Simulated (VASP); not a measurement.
LiC, 4 atoms in the cell. Symmetry: Immm, No. 71, orthorhombic system. The conventional cell has a = 4.030 Å, b = 5.362 Å, c = 5.372 Å, α = 90.00°, β = 90.00°, γ = 90.00°. Li (site symmetry mm2) is surrounded by 6 C at 2.36 to 2.55 Å and 1 Li at 2.56 Å. C (site symmetry m2m) is surrounded by 1 C at 1.40 Å.  The cell isn't the ideal one: engineering shear strain xy +0.0000, equal normal strain along x and y +0.1100.

```yaml
Program: VASP 6.6.1
Task: single point
Functional: PBE
Potentials_or_basis: VASP PAW PBE potentials, release 64 (Li_sv, C)
Cutoff: 520 eV
k_mesh: 8 × 8 × 8
Occupations: gaussian, width 0.05 eV
Spin: no spin polarisation
Dipole_correction: no
Further_INCAR_settings: ALGO = Normal; EDIFF = 1e-06; NBANDS = 15
```

Potentials or basis: VASP PAW PBE potentials, release 64 (Li_sv, C).

Run with:

```console
$ cat potpaw_PBE.64/Li_sv/POTCAR potpaw_PBE.64/C/POTCAR > POTCAR
$ mpirun -np 1 vasp_std > vasp.out
```

Hardware: 1 thread of Intel(R) Xeon(R) Platinum 8559C (Emerald Rapids) (shared host).

Q: Estimate the wall time of this run.

A: It took 31 s on 1 thread of Intel(R) Xeon(R) Platinum 8559C (Emerald Rapids) (shared host), peak memory 0.2 GiB. Counts: scf iterations 14, k points 95.
